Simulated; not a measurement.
The system is EuCd2P2.

```
Eu Cd P
1.0
     4.33973    0.00000    0.00000
    -2.16986    3.75832    0.00000
     0.00000    0.00000    7.13262
Eu Cd P
1 2 2
Direct
  0.00000 0.00000 0.00000
  0.33333 0.66667 0.63841
  0.66667 0.33333 0.36159
  0.33333 0.66667 0.24703
  0.66667 0.33333 0.75297
```

The cell is a database's computed one.

```yaml
Program: an electronic-structure code
Task: relaxation of cell and atoms
Functional: RPBE
Potentials_or_basis: built-in PAW
Cutoff: "420 eV (not typed: the program's choice for these potentials)"
k_mesh: 7 × 7 × 4
Occupations: fermi-dirac, width 0.05 eV
Spin: collinear spin, ferromagnetic start
Starting_moments: "[7.0, 0.0, 0.0, 0.0, 0.0] μB"
```

At the start: volume 23.27 Å³/atom.

How do energy, volume and symmetry change on relaxing?

It ends after 6 steps and the volume is 24.36 Å³/atom (+4.7 %); space group P-3m1 (No. 164, to 0.05 Å); moment 6.96 μB per cell.

Step by step:
```csv
step,energy change (eV),largest force (eV/Å),volume (Å³)
1,0.0000,0.1735,116.33
2,-0.0347,0.1295,123.53
3,-0.0446,0.0255,122.05
4,-0.0450,0.0088,121.76
5,-0.0451,0.0021,121.82
6,-0.0471,0.0019,121.82
```

Final structure:
```cif
data_structure
_symmetry_space_group_name_H-M 'P 1'
_symmetry_Int_Tables_number 1
_cell_length_a 4.4162
_cell_length_b 4.4162
_cell_length_c 7.2125
_cell_angle_alpha 90.000
_cell_angle_beta 90.000
_cell_angle_gamma 120.000
_cell_volume 121.82
loop_
_atom_site_label
_atom_site_type_symbol
_atom_site_fract_x
_atom_site_fract_y
_atom_site_fract_z
_atom_site_occupancy
Eu1 Eu 0.00000 0.00000 0.00000 1
Cd1 Cd 0.33333 0.66667 0.63886 1
Cd2 Cd 0.66667 0.33333 0.36114 1
P1 P 0.33333 0.66667 0.24579 1
P2 P 0.66667 0.33333 0.75421 1
```

Caveat: the plane-wave basis is chosen anew once the cell has moved, so the energies of steps on either side of that aren't comparable; a cell with one magnetic atom can't hold antiferromagnetic order, which such compounds often take; without U or exact exchange the f levels are misplaced, which can close gaps and shift moments and volumes; the PAW data sets come from PBE, with cores solved anew for the run's functional, which leaves a small shift of forces and pressure.

The RPBE cell relaxation behind this (5 atoms in its input) took 88 s of wall time on 2 threads of Intel Xeon Platinum 8259CL (Skylake/Cascade Lake), with a peak memory of 0.64 GiB. The command was `dft run input.yaml --threads 2 --pin off --max-ram 5632MiB --backend cpu --events-out ev --progress --plain --runs-dir out`. The host was shared with other jobs. The program was a development build.
